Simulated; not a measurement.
SiO2:

```xyz
9
Lattice="4.9150 0.0000 0.0000 -2.4575 4.2565 0.0000 0.0000 0.0000 5.4313" Properties=species:S:1:pos:R:3 pbc="T T T"
Si    2.3047    0.0000    1.8104
Si   -1.1523    1.9959    3.6209
Si    1.3051    2.2606    0.0000
O     2.7648    2.4969    4.7892
O     3.2374    0.6137    2.9788
O     1.3702    1.1459    1.1683
O    -1.0873    3.1105    2.4525
O     0.7800    3.6428    0.6421
O     0.3073    1.7596    4.2630
```

The cell comes from a database or a generator and needn't be the stable form of this composition.

| Item | Value |
| --- | --- |
| Program | unnamed code |
| Task | relaxation of cell and atoms |
| Functional | RPBE |
| Dispersion | D4 |
| Potentials or basis | built-in PAW |
| Cutoff | 420 eV (not typed: the program's choice for these potentials) |
| k mesh | 6 × 6 × 5 |
| Occupations | fermi-dirac, width 0.05 eV |
| Spin | no spin polarisation |

At the start: volume 12.63 Å³/atom.

Question: Where does the relaxation end?

Answer: It ends after 9 steps and the volume is 12.26 Å³/atom (-2.9 %); space group P3_121 (No. 152, to 0.05 Å).

The path:
| step | energy change (eV) | largest force (eV/Å) | volume (Å³) |
| --- | --- | --- | --- |
| 1 | 0.0000 | 0.4021 | 113.63 |
| 2 | -0.0241 | 0.2824 | 114.48 |
| 3 | -0.0415 | 0.0846 | 115.45 |
| 4 | -0.0617 | 0.0786 | 113.60 |
| 5 | -0.0840 | 0.0209 | 109.70 |
| 6 | -0.0822 | 0.0024 | 110.62 |
| 7 | -0.0737 | 0.0025 | 110.62 |
| 8 | -0.0749 | 0.0009 | 110.30 |
| 9 | -0.0737 | 0.0009 | 110.30 |

Final structure:
```
CELL_PARAMETERS angstrom
4.86456 0.00000 0.00000
-2.43228 4.21283 0.00000
0.00000 0.00000 5.38221
ATOMIC_POSITIONS crystal
Si 0.46034 0.00000 0.33333
Si 0.00000 0.46034 0.66667
Si 0.53966 0.53966 0.00000
O 0.87609 0.59265 0.89425
O 0.71656 0.12391 0.56092
O 0.40735 0.28344 0.22758
O 0.12391 0.71656 0.43908
O 0.59265 0.87609 0.10575
O 0.28344 0.40735 0.77242
```

Caveat: the plane-wave basis is chosen anew once the cell has moved, so the energies of steps on either side of that aren't comparable; the pressure holds a Pulay correction of +0.5 GPa for the finite cutoff; the PAW data sets come from PBE, with cores solved anew for the run's functional, which leaves a small shift of forces and pressure.

Time and hardware: the RPBE+D4 cell relaxation behind this (9 atoms in its input) took 24 s of wall time on 4 threads of Arm Neoverse V2, with a peak memory of 0.42 GiB. The command was `dft run input.yaml --threads 4 --pin off --max-ram 11264MiB --backend cpu --events-out ev --progress --plain --runs-dir out`. The host was shared with other jobs. The program was a development build.
